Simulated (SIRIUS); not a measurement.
## CaS (Oldhamite) under changes of volume

One of the cells (22.979 Å³/atom); the others are scaled copies at fixed shape and fractional positions:

```
Ca S
1.0
     0.00000    2.84300    2.84300
     2.84300    0.00000    2.84300
     2.84300    2.84300    0.00000
Ca S
1 1
Direct
  0.00000 0.00000 0.00000
  0.50000 0.50000 0.50000
```

```yaml
Program: SIRIUS 7.12.0
Functional: LDA
Potentials_or_basis: all-electron FP-LAPW
Cutoff: 158 eV
Basis: apw+lo standard
k_mesh: 8 × 8 × 8
Occupations: fermi-dirac, width 0.05 eV
Spin: no spin polarisation
```

```csv
volume (Å³/atom),energy over the lowest point (meV/atom),gap on the mesh (eV)
21.600,0.00,1.98
22.060,2.60,2.04
22.519,8.82,2.09
22.979,18.44,2.14
23.439,30.81,2.19
23.898,45.85,2.23
24.358,?,?
```

**Question.** What does the run at 24.358 Å³/atom give?

**Answer.** Energy over the lowest point 63.23 meV/atom; gap on the mesh 2.27 eV.

Worked out: A Birch-Murnaghan fit of order 3 (a polynomial in V^(-2/3)) to the other rows has its minimum at 21.53 Å³/atom, just outside them, with B0 = V·E''(V) = 69 GPa and B' = 4.6. It gives 63.16 meV/atom at 24.358 Å³/atom, against the run's 63.23. A straight line through the other rows of the gap, of slope 2.47 eV per unit of ln V, extrapolates to 2.28 eV, against the run's 2.27.

Energies are extrapolated to zero smearing.

A mesh can miss the band edges.

Time and hardware: 7 timed runs behind this (LDA equation of state; inputs of 2 atoms) took 25 to 27 s of wall time each (median 26 s), on one thread of Intel Xeon Platinum 8488C (Sapphire Rapids). The hosts were shared with other jobs.
